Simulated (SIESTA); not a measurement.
Runs of SIESTA 5.4.2 on PtS. The structure is tetragonal, space group P4_2/mmc (No. 131). The conventional cell has a = 3.494 Å, b = 3.494 Å, c = 6.116 Å, α = 90.00°, β = 90.00°, γ = 90.00°. Pt (site symmetry mmm) has 4 S at 2.32 Å as nearest neighbours. S (site symmetry -4m2) is surrounded by 4 Pt at 2.32 Å. The cell comes from a database or a generator and needn't be the stable form of this composition.

```csv
task,level,potentials or basis,gap on the mesh (eV),pressure (GPa),V0 of scaled cells (Å³/atom),B0 (GPa)
single point,PBEsol,"PseudoDojo 0.4 standard (PBEsol files), DZP (energy shift 0.003 Ry; two zetas on semicore shells)",(a),-0.9,-,-
band structure,BLYP,"PseudoDojo 0.4 standard (PBE files), DZP (energy shift 0.003 Ry; two zetas on semicore shells)",0.28,12.6,-,-
band structure,LDA,"PseudoDojo 0.4 standard (LDA files), DZP (energy shift 0.003 Ry; two zetas on semicore shells)",0.16,-4.0,-,-
equation of state,LDA,"PseudoDojo 0.4 standard (LDA files), DZP (energy shift 0.003 Ry; two zetas on semicore shells)",-,-,18.20,(b)
equation of state,PBEsol,"PseudoDojo 0.4 standard (PBEsol files), DZP (energy shift 0.003 Ry; two zetas on semicore shells)",-,-,18.56,154
```

Alike in all rows: no spin polarisation; cell as given; k mesh 8 × 8 × 5; smearing fermi-dirac 0.05 eV; grid cutoff 800 Ry; energy shift 0.003 Ry.

Task: Estimate the missing entries.

Result: (a) 0.19; (b) 165.

Caveats: short orbitals over semicore shells can move pressures by several GPa; the basis of atomic orbitals isn't converged, which shifts pressures, moduli and gaps; spin-orbit coupling is left out, which moves the levels of the heavy elements (some runs); the cell was scaled at fixed shape and fractional positions, which overstates the stiffness of a crystal with free parameters, most of all of layers and chains (some runs); an odd mesh through Γ misses points on the zone boundary, where band edges often lie (some runs); the potentials were made for another functional, which shifts forces and pressure (some runs).

A k mesh can miss the band edges, and the runs leave out spin-orbit coupling on Pt.

Not every run made on this cell is shown here.

Wall-clock times with 4 atoms in the input: LDA band structure, 48 s; BLYP band structure, 54 s; PBEsol single point, 61 s; LDA equation of state, 6.3 min; PBEsol equation of state, 7.1 min. They ran on one thread of various Arm Neoverse and Intel Xeon processors. Each time covers all that its run computed. The hosts were shared with other jobs.
